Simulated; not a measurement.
# A sheet of SnS$_{2}$ under strain

A free-standing layer, 3 atoms in a cell of 3.665 × 3.665 Å at 120° (P-3m1), 2.97 Å between its outer nuclei. The program: PBE+D3(BJ), PAW, 420 eV, 9×9×1 mesh. It is strained by x per cent equally along both axes, atoms relaxed; y is the tensile stress along x per length. The small cell can't ripple, as a free sheet would under compression.

```tsv
x (%)	y (N/m)
-4.0	-4.40
-2.0	-2.01
0.0	0.01
2.0	1.65
4.0	2.99
7.0	?
```

Problem. Fit y = c1 x + c2 x² to the other rows, give the stiffness, and predict the missing row.

Solution. Least squares on the rows shown. y = 0.9220 x − 0.04412 x². The stiffness C11 + C12 is 100 c1 = 92 N/m. At x = 7.0 the fit asked for gives 4.29 N/m. The run gave 4.52 N/m, so the fit is 0.23 N/m too low, 2.6 % of the span of the series, against an rms of 0.01 N/m on the fitted rows. The row lies outside the fitted range. With a term in x³ added, a fit to the same known rows predicts 4.47 N/m, so most of the miss is curvature that the known rows already hold.

The reference crystal is a form of SnS2, which isn't its usual structure.

Timing: 7 of the runs behind this (inputs of 3 to 6 atoms) took 38 to 67 s of wall time each (median 44 s), on 1 to 4 threads of Arm Neoverse V1 or Arm Neoverse V2 (where recorded). Some hosts were shared, so the times are rough. The program was a development build.
